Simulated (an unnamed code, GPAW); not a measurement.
This is a calculation of SiRu for GPAW 26.7.0 (ASE script). The cell comes from a database or a generator and needn't be the stable form of this composition.

File run.py:

```python
from ase.dft.bandgap import bandgap
from ase.io import read, write
from ase.units import GPa
from gpaw import GPAW, PW

atoms = read('SiRu.xyz')

calc = GPAW(mode=PW(600),
            xc='LDA',
            kpts={'size': (9, 9, 9), 'gamma': True},
            occupations={'name': 'methfessel-paxton', 'order': 0, 'width': 0.02},
            nbands=20,
            convergence={'density': 1e-05, 'energy': 1e-05},
            maxiter=150,
            txt='gpaw.txt')
atoms.calc = calc
energy = atoms.get_potential_energy()
forces = atoms.get_forces()
stress = atoms.get_stress()
calc.write('gs.gpw')
write('result.traj', atoms)
print(f'Energy: {energy:.6f} eV')
print('Forces (eV/A):')
print(forces.round(4))
print('Stress (GPa):', (stress / GPa).round(3))
print('Fermi level:', round(calc.get_fermi_level(), 4), 'eV')
print(f'Gap: {bandgap(calc)[0]:.4f} eV, direct: {bandgap(calc, direct=True)[0]:.4f} eV')
```

The input SiRu.xyz:

```xyz
2
Lattice="2.9161240700 0.0000000000 0.0000000000 0.0000000000 2.9161240700 0.0000000000 0.0000000000 0.0000000000 2.9161240700" Properties=species:S:1:pos:R:3 pbc="T T T"
Ru     0.0000000000      0.0000000000      0.0000000000
Si     1.4580620350      1.4580620350      1.4580620350
```

Potentials or basis: the program's PAW data sets (release 1.2.1) made for this functional, pw.

The run is started by

```sh
$ OMP_NUM_THREADS=1 python run.py
```

Question: What does the same run look like in the unnamed code? Potentials or basis there: all-electron LAPW, scalar-relativistic.

Answer: As run (cutoffs and basis follow the program's own potentials, and thresholds, step limits or extra output files can differ):

input.yaml

```yaml
crystal:
  lattice:
    - [2.91612407, 0.0, 0.0]
    - [0.0, 2.91612407, 0.0]
    - [0.0, 0.0, 2.91612407]
  atoms:
    - { symbol: Ru, position: [0.0, 0.0, 0.0] }
    - { symbol: Si, position: [0.5, 0.5, 0.5] }
kpoints:
  mp_grid: { grid: [9, 9, 9] }
scf:
  occupations: { method: gaussian, width: 0.02 }
hamiltonian:
  xc: lda
  pseudopotentials: { kind: all_electron, lapw: { basis_error: 0.001 } }
output:
  forces: true
  stress: true
  eigenvalues: true
```

Potentials or basis: all-electron LAPW, scalar-relativistic.

Launch:

```sh
$ dft run input.yaml --threads 1 --pin off --max-ram 3072MiB --backend cpu --events-out ev --progress --plain --runs-dir out
```

Both were run:

|  | GPAW | unnamed code |
| --- | --- | --- |
| Pressure | -5.3 GPa | -6.1 GPa |

Where the unnamed code's input types no cutoff or centring, it takes its own default and a Γ-centred mesh.

The two programs' LDA may be different fits to the electron gas.

Pressure is positive in compression.

Wall times with 2 atoms in the input: LDA single point in the unnamed code, 3 s on one thread of AMD EPYC 9R45 (Zen 5). Time covers all that its run computed. The hosts were shared, and the unnamed code was a development build.
